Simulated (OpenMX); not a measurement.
The system is B2W.

```
CELL_PARAMETERS angstrom
3.02000 0.00000 0.00000
-1.51000 2.61540 0.00000
0.00000 0.00000 3.05000
ATOMIC_POSITIONS crystal
W 0.00000 0.00000 0.00000
B 0.66667 0.33333 0.50000
B 0.33333 0.66667 0.50000
```

- Program: OpenMX 3.8.5
- Task: single point
- Functional: PBE
- Potentials or basis: OpenMX 2013 PBE set, W7.0-s3p2d2f1, B7.0-s2p2d1, grid cutoff 400 Ry
- k mesh: 11 × 11 × 9
- Occupations: fermi-dirac, width 0.05 eV
- Spin: no spin polarisation

On this cell: pressure 37.3 GPa; largest force 0.005 eV/Å; band gap on the k mesh none (metal or under the smearing width).

The same run follows on a disturbed copy (atoms moved at random, drawn with an rms of 0.05 Å):

```
W B
1.0
     3.02000    0.00000    0.00000
    -1.51000    2.61540    0.00000
     0.00000    0.00000    3.05000
W B
1 2
Direct
  0.00077 0.00275 0.99415
  0.65802 0.32904 0.50565
  0.33901 0.68483 0.49488
```

What changes?

The energy (extrapolated to zero smearing) moves by +11.3 meV/atom; pressure 38.0 GPa; largest force 0.978 eV/Å; band gap on the k mesh none (metal or under the smearing width).

Forces in eV/Å, atoms in the order of the input:
```
W   -0.094  0.076  0.398
B    0.165  0.864 -0.428
B   -0.068 -0.940  0.037
```

Caveats: the basis of atomic orbitals isn't converged, which shifts pressures, moduli and gaps; the pressure on the cell as given is tens of GPa (some runs).

Time and hardware: of two timed runs behind this (PBE single point; inputs of 3 atoms), the shorter took 7.4 min of wall time and the longer 10 min, on one thread of Intel Xeon 6975P-C (Granite Rapids). Launch command: `openmx B2W.dat -nt 1 > B2W.std`. The hosts were shared, so the times are rough.
